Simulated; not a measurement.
**TiCd: all-electron results**

```
Ti Cd
1.0
     2.90400    0.00000    0.00000
     0.00000    2.90400    0.00000
     0.00000    0.00000    8.95400
Ti Cd
2 2
Direct
  0.00000 0.50000 0.60800
  0.50000 0.00000 0.39200
  0.00000 0.50000 0.13000
  0.50000 0.00000 0.87000
```

Atom numbers follow the list: Ti1, Ti2, Cd3, Cd4.

The cell is COD entry 1525204, as deposited and not checked against the literature; nothing was relaxed.

The calculation used an electronic-structure code, DFT, PBE, all-electron LAPW, scalar-relativistic.

Numerical set-up: a Γ-centred 14×14×5 k mesh, Fermi–Dirac smearing of 0.05 eV, basis error target 1 meV/atom, no spin polarisation.

* Pressure at this cell: 13.6 kbar
* Löwdin charges (with 1.33 e of the cell spilling out of the atomic basis, so their sizes and signs hang on that basis): Ti1 -0.02, Cd3 0.68 e
* Largest force: 0.268 eV/Å on Cd3
* Density of states at the Fermi level (0.2 eV bin): 2.69 states/eV per cell
* Volume per atom: 18.88 Å³

Problem. Give the computed value. Band gap.

Solution. none: bands cross the Fermi level, a metal.

Problem. Give the computed value. Stress xx, yy, zz (compression positive).

Solution. 1.18, 1.18, 1.72 GPa.

Run time: the run behind this (4 atoms in its input) took 34 s (wall time) on one thread (processor not recorded). The program was a development build.
